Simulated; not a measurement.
# Co: the effect of functional

Co:

```
CELL_PARAMETERS angstrom
2.51902 0.00000 0.00000
-1.25951 2.18153 0.00000
0.00000 0.00000 8.24687
ATOMIC_POSITIONS crystal
Co 0.66667 0.33333 0.75000
Co 0.00000 0.00000 0.50000
Co 0.33333 0.66667 0.25000
Co 0.00000 0.00000 0.00000
```

The cell isn't the ideal one: volume scaled by 1.06.

Alike in all runs:

- Program: an electronic-structure code
- Task: single point
- Potentials or basis: all-electron LAPW, scalar-relativistic
- Cutoff: 277 eV (chosen from the basis error)
- Basis error allowed: 0.002 eV/atom
- k mesh: 12 × 12 × 4
- Occupations: fermi-dirac, width 0.05 eV
- Spin: collinear spin, ferromagnetic start
- Starting moments: [2.0, 2.0, 2.0, 2.0] μB

```tsv
functional	pressure (GPa)	moment (μB)
LDA	?	?
PBEsol	-16.5	6.78
r2SCAN	-11.4	7.14
```

Task: What does the run with functional LDA give?

Result: Pressure -24.2 GPa; moment 6.64 μB.

Time and hardware: 3 timed runs behind this (inputs of 4 atoms) took 23 to 41 s of wall time each, on 4 threads of Intel Xeon Platinum 8375C (Ice Lake). The hosts were shared with other jobs. The program was a development build.
